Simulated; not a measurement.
## Response of YN to small distortions

```xyz
2
Lattice="0.0000 2.4385 2.4385 2.4385 0.0000 2.4385 2.4385 2.4385 0.0000" Properties=species:S:1:pos:R:3 pbc="T T T"
Y     0.0000    0.0000    0.0000
N     2.4385    2.4385    2.4385
```

Atom numbers follow the list: Y1, N2.

The cell comes from COD entry 9008768, which wasn't checked; take it as a given geometry.

Theory: DFT, LDA, all-electron LAPW, scalar-relativistic.

Sampling and basis: a Γ-centred 11×11×11 k mesh, Fermi–Dirac smearing of 0.03 eV, basis error target 1 meV/atom, no spin polarisation.

The unchanged cell is at -5.94 GPa.

Semilocal functionals give too small gaps.

x, y and z are the Cartesian axes of the cell as listed; fractional coordinates follow a strain, and an engineering shear is twice the off-diagonal strain component.

Q: With this change (equal xy, yz and zx engineering shear strains of -2 %), what becomes of the energy and stress?

A: Energy change +7 meV/atom; stress change (xx, yy, zz, yz, xz, xy) 0.01, 0.01, 0.01, 2.43, 2.43, 2.43 GPa, compression positive.

Q: With this change (equal xy, yz and zx engineering shear strains of -1 %), what becomes of the energy and stress?

A: Energy change +2 meV/atom; stress change (xx, yy, zz, yz, xz, xy) 0.00, 0.00, 0.00, 1.24, 1.24, 1.24 GPa, compression positive.

Q: With this change (equal xy, yz and zx engineering shear strains of +1 %), what becomes of the energy and stress?

A: Energy change +2 meV/atom; stress change (xx, yy, zz, yz, xz, xy) 0.00, 0.00, 0.00, -1.29, -1.29, -1.29 GPa, compression positive.

With equal xy, yz and zx engineering shear strains of +2 %: energy change +7 meV/atom; stress change (xx, yy, zz, yz, xz, xy) 0.01, 0.01, 0.01, -2.64, -2.64, -2.64 GPa, compression positive.

Run times: 5 timed runs behind this (inputs of 2 atoms) took 14 to 28 s of wall time each (median 25 s), on one thread of Arm Neoverse V1 or Arm Neoverse V2. Launch command: `dft run input.yaml --threads 1 --pin off --max-ram 3072MiB --backend cpu --events-out ev --progress --plain --runs-dir out`. The hosts were shared, so the times are rough. The program was a development build.
